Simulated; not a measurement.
The system is NiS.

```
Ni S
1.0
     3.42500    0.00000    0.00000
    -1.71250    2.96614    0.00000
     0.00000    0.00000    5.34000
Ni S
2 2
Cartesian
  0.0000 0.0000 2.6700
  0.0000 0.0000 0.0000
  1.7125 0.9887 4.0050
  0.0000 1.9774 1.3350
```

```yaml
Program: an electronic-structure code
Task: relaxation of cell and atoms
Functional: LDA
Potentials_or_basis: built-in PAW
Cutoff: "420 eV (not typed: the program's choice for these potentials)"
k_mesh: 9 × 9 × 5
Occupations: fermi-dirac, width 0.05 eV
Spin: collinear spin, ferromagnetic start
Starting_moments: "[1.0, 1.0, 0.0, 0.0] μB"
```

At the start: volume 13.56 Å³/atom.

Problem. How do energy, volume and symmetry change on relaxing?

Solution. It ends after 6 steps and the volume is 12.40 Å³/atom (-8.6 %); space group P6_3/mmc (No. 194, to 0.05 Å); moment 0.00 μB per cell.

The path:
```
step  energy change (eV)  largest force (eV/Å)  volume (Å³)
   1              0.0000                0.0000        54.25
   2             -0.1850                0.0000        51.55
   3             -0.2285                0.0000        49.16
   4             -0.2317                0.0000        49.57
   5             -0.2317                0.0000        49.59
   6             -0.2302                0.0000        49.59
```

Final structure:
```cif
data_structure
_symmetry_space_group_name_H-M 'P 1'
_symmetry_Int_Tables_number 1
_cell_length_a 3.3793
_cell_length_b 3.3793
_cell_length_c 5.0145
_cell_angle_alpha 90.000
_cell_angle_beta 90.000
_cell_angle_gamma 120.000
_cell_volume 49.59
loop_
_atom_site_label
_atom_site_type_symbol
_atom_site_fract_x
_atom_site_fract_y
_atom_site_fract_z
_atom_site_occupancy
Ni1 Ni 0.00000 0.00000 0.50000 1
Ni2 Ni 0.00000 0.00000 0.00000 1
S1 S 0.66667 0.33333 0.75000 1
S2 S 0.33333 0.66667 0.25000 1
```

Caveat: the plane-wave basis is chosen anew once the cell has moved, so the energies of steps on either side of that aren't comparable; the PAW data sets come from PBE, with cores solved anew for the run's functional, which leaves a small shift of forces and pressure; the starting moments weren't kept.

The LDA cell relaxation behind this (4 atoms in its input) took 45 s of wall time on 2 threads of Intel Xeon at 2.5 GHz (Skylake/Cascade Lake), with a peak memory of 0.43 GiB. Launch command: `dft run input.yaml --threads 2 --pin off --max-ram 5632MiB --backend cpu --events-out ev --progress --plain --runs-dir out`. The host was shared, and the program was a development build.
